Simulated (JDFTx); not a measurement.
## AgBr: equation of state with LDA

AgBr:

```
Ag Br
1.0
     0.00000    2.87015    2.87015
     2.87015    0.00000    2.87015
     2.87015    2.87015    0.00000
Ag Br
1 1
Direct
  0.00000 0.00000 0.00000
  0.50000 0.50000 0.50000
```

| Item | Value |
| --- | --- |
| Program | JDFTx 1.7.0 (patched build) |
| Task | equation of state |
| Functional | LDA |
| Potentials or basis | PseudoDojo-SR-LDA-0.4.1-standard |
| Cutoff | 1170 eV |
| Density cutoff | 9361 eV |
| k mesh | 8 × 8 × 8 |
| Occupations | fermi-dirac, width 0.05 eV |
| Spin | no spin polarisation |

* Equilibrium volume: 21.76 Å³/atom (rough: see the caveat)
* Bulk modulus: 64 GPa (rough)

Energy against volume, from the lowest point:
| volume (Å³/atom) | energy (meV/atom) |
| --- | --- |
| 22.225 | 0.00 |
| 22.698 | 5.46 |
| 23.171 | 14.02 |
| 23.644 | 25.29 |
| 24.116 | 38.90 |
| 24.589 | 54.56 |
| 25.062 | 71.97 |

Caveat: the minimum lies near or beyond the end of the volumes run.
